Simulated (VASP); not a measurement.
## RbCl: relaxation of cell and atoms with PBE+D3

Crystal: RbCl.

```xyz
2
Lattice="3.9360 0.0000 0.0000 0.0000 3.9360 0.0000 0.0000 0.0000 3.9360" Properties=species:S:1:pos:R:3 pbc="T T T"
Rb    0.0000    0.0000    0.0000
Cl    1.9680    1.9680    1.9680
```

Measurements of this composition are mostly on another form, of space group No. 225.

```json
{"Program": "VASP 6.6.1", "Task": "relaxation of cell and atoms", "Functional": "PBE", "Dispersion": "D3", "Potentials or basis": "VASP PAW PBE potentials, release 64 (Rb_sv, Cl)", "Cutoff": "600 eV", "k mesh": "7 × 7 × 7", "Occupations": "fermi-dirac, width 0.05 eV", "Spin": "no spin polarisation", "Further INCAR settings": "ALGO = Normal; EDIFF = 1e-06; IBRION = 2; EDIFFG = -0.01; NSW = 40; ISIF = 3"}
```

- Relaxed volume: 31.85 Å³/atom
- Relaxed cell: a = 3.994 Å, b = 3.994 Å, c = 3.994 Å, α = 90.00°, β = 90.00°, γ = 90.00°
- Space group after relaxing (to 0.05 Å): Pm-3m (No. 221)
- Energy gained by relaxing: 3.2 meV/atom
- Ionic steps: 3
- Pressure after relaxing: 0.0 GPa
- Band gap on the k mesh: 4.80 eV, indirect (least direct gap 4.88 eV)
- Dispersion energy per atom: -0.238 eV

Step by step:
```
step  energy change (eV)  largest force (eV/Å)  pressure (GPa)  volume (Å³)
   1              0.0000                0.0000            0.80        60.98
   2             -0.0049                0.0000            0.39        62.33
   3             -0.0065                0.0000            0.01        63.69
```

Final structure:
```yaml
crystal:
  lattice:
    - [3.99358, 0.00000, 0.00000]
    - [0.00000, 3.99358, 0.00000]
    - [0.00000, 0.00000, 3.99358]
  atoms:
    - { symbol: Rb, position: [0.00000, 0.00000, 0.00000] }
    - { symbol: Cl, position: [0.50000, 0.50000, 0.50000] }
```

Levels at points of the mesh, in eV from the valence-band top:
```
           k point  band 4  band 5  band 6  band 7  band 8  band 9  band 10  band 11  band 12
(0.00, 0.00, 0.00)   -8.54   -8.54   -0.08   -0.08   -0.08    4.80     6.29     6.29    10.85
```

Run time: 19 s on 1 thread of AMD EPYC 9R45 (Zen 5), on a shared host, peak memory 0.16 GiB.

Caveat: an odd mesh through Γ misses points on the zone boundary, where band edges often lie.
